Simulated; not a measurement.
Crystal: SiNi3.

```
Ni Si
1.0
     1.29280    0.74640    7.66199
    -1.29280    0.74640    7.66199
     0.00000   -1.49280    7.66199
Ni Si
3 1
Direct
  0.25473 0.25473 0.25473
  0.50000 0.50000 0.50000
  0.74527 0.74527 0.74527
  0.00000 0.00000 0.00000
```

The cell comes from a database or a generator and needn't be the stable form of this composition.

Base run:

| Item | Value |
| --- | --- |
| Program | unnamed code |
| Functional | PBEsol |
| Potentials or basis | all-electron LAPW, scalar-relativistic |
| Cutoff | 280 eV |
| Density cutoff | 1120 eV |
| Basis error allowed | 0.002 eV/atom |
| k mesh | 12 × 12 × 12 |
| Occupations | fermi-dirac, width 0.05 eV |
| Spin | collinear spin, ferromagnetic start |
| Starting moments | [1.0, 1.0, 1.0, 0.0] μB |

Its results: pressure -6.3 GPa; net moment 0.48 μB per cell; site moments Ni +0.07, +0.36; Si -0.00 μB; largest force 0.060 eV/Å.

**Question.** After a change of settings the same cell gave: pressure -12.6 GPa; net moment 0.22 μB per cell; site moments Ni +0.03, +0.18; Si -0.00 μB; largest force 0.107 eV/Å. Which change was it?
A. hubbard terms from none to Ni d U = 4 eV
B. functional from PBEsol to LDA
C. basis error allowed from 0.002 eV/atom to 0.001 eV/atom
D. functional from PBEsol to r2SCAN

**Answer.** B.

LDA binds more tightly than PBEsol, so the same cell stands under less pressure.

Not every run made on this cell is shown here.

Cost: 8 timed runs behind this (inputs of 4 atoms) took 87 s to 28 min of wall time each (median 7.5 min), on 4 threads of various Arm Neoverse and Intel Xeon processors. Among them: PBEsol band structure, 87 s; LDA band structure, 1.7 min; PBEsol single point, 1.8 min; r2SCAN band structure, 6.3 min. The times give a sense of scale, and aren't a controlled comparison. The hosts were shared, so the times are rough. The program was a development build.
